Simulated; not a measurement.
Does BaSnF6 in R-3 form from BaF2 and SnF4?

Plane-wave DFT with scalar-relativistic PAW potentials, cutoff 420 eV, Γ-centred meshes chosen by cell and gap, Gaussian smearing with energies taken to zero width. Every cell was relaxed (cell and atoms) in a run of its own, within the symmetry of its start. Functional: PBE.

The ternary relaxed to R-3, 8 atoms in the computed cell, a = 7.610 Å, c = 7.531 Å; sites (symmetry × multiplicity) Ba -3. × 3, Sn -3. × 3, F 1 × 18.

Total energies hold large constants for each element; a whole number of eV per atom of each element is taken off below, which cancels in a balanced reaction.

```tsv
compound	lowest structure computed	structures tried	V (Å³/atom)	gap on mesh (eV)	E (eV per formula unit, common shift removed)
BaSnF6	R-3	1	15.74	5.00	-21.8540
BaF2	Fm-3m	8	20.29	6.75	-10.4095
SnF4	I4/mmm	1	15.11	3.25	-10.3549
```

Balance the reaction and work out its energy at 0 K.

The balance is BaF2 + SnF4 → BaSnF6. ΔE = -1.090 eV per formula unit, -136 meV/atom, and the volume changes by -7.7 %. The ternary lies below these binaries, so it can form from them; whether it is stable also hangs on other ternaries and on other oxidation states, which this balance leaves out. Against the elements it is bound by 3.07 eV/atom, 23 times the size of this reaction energy: most of the binding is already in the binaries, and stability is decided by the small rest. A lower form of a binary that wasn't tried would raise the value, and a lower form of the ternary would lower it.

Spin-orbit coupling is left out, which matters for the bands of heavy elements. Each cell of SnF4 holds layers, and where no dispersion correction was added their binding is poorly described.

Cost: 6 timed runs behind this needed 1.3 to 71 s of wall time each (median 5.2 s), on 1 to 4 threads of various AMD EPYC and Intel Xeon processors (where recorded). Launch command of the longest: `dft run input.yaml --threads 4 --pin off --max-ram 9216MiB --backend cpu --events-out ev --progress --plain --runs-dir out`. Some hosts were shared with other jobs. The program was a development build.
